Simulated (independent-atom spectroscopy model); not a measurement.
Peak areas are calculated for a homogeneous solid (computed cross sections, dipole angular factors, TPP-2M paths, tabulated binding energies of the elements, no chemical shifts). The TPP-2M gap parameter is set to 0, which shortens the paths if the solid is an insulator. The tabulated P 2p energy lies about 5 eV above that of elemental phosphorus, near the values of phosphates. Listed are full shells bound by more than 14 eV, with kinetic energy above 150 eV and area above 1 % of the strongest (a doublet is listed only if both partners pass the cuts on binding and kinetic energy, and then whole if its stronger partner passes 1 %); Auger lines and the 2s levels of N, O and F are left out, and shallow levels are bands in real solids. Conditions: photon energy 1253.6 eV, 60° between source and analyser; density 3.572 g/cm³.

Task: Which composition gives this spectrum?

```
binding energy (eV)  relative intensity
               16.2                 1.9
               30.5                 3.7
               63.5                 7.2
               88.6                30.1
               91.4                15.5
              135.3                13.8
              136.2                 7.0
              139.8                15.3
              189.3                17.7
             1021.8               100.0
             1044.9                48.2
             1070.8                41.7
```

In this model the signal per atom, relative to the largest, is 0.177 for the peak at 189.3, 0.417 for the peak at 1070.8, 1.00 for the peak at 1021.8.

A. Na₂Zn₃P₂
B. Na₂Zn₃P
C. NaZnP
D. Na₂Zn₂P

Result: C. Assignments: 16.2 P 3s, 30.5 Na 2p, 63.5 Na 2s, 88.6 Zn 3p3/2, 91.4 Zn 3p1/2, 135.3 P 2p3/2, 136.2 P 2p1/2, 139.8 Zn 3s, 189.3 P 2s, 1021.8 Zn 2p3/2, 1044.9 Zn 2p1/2, 1070.8 Na 1s. Intensity over signal per atom gives P 17.7/0.177 ≈ 100, Na 41.7/0.417 ≈ 100, Zn 100.0/1.00 ≈ 100, in the ratio 1 : 1 : 1.
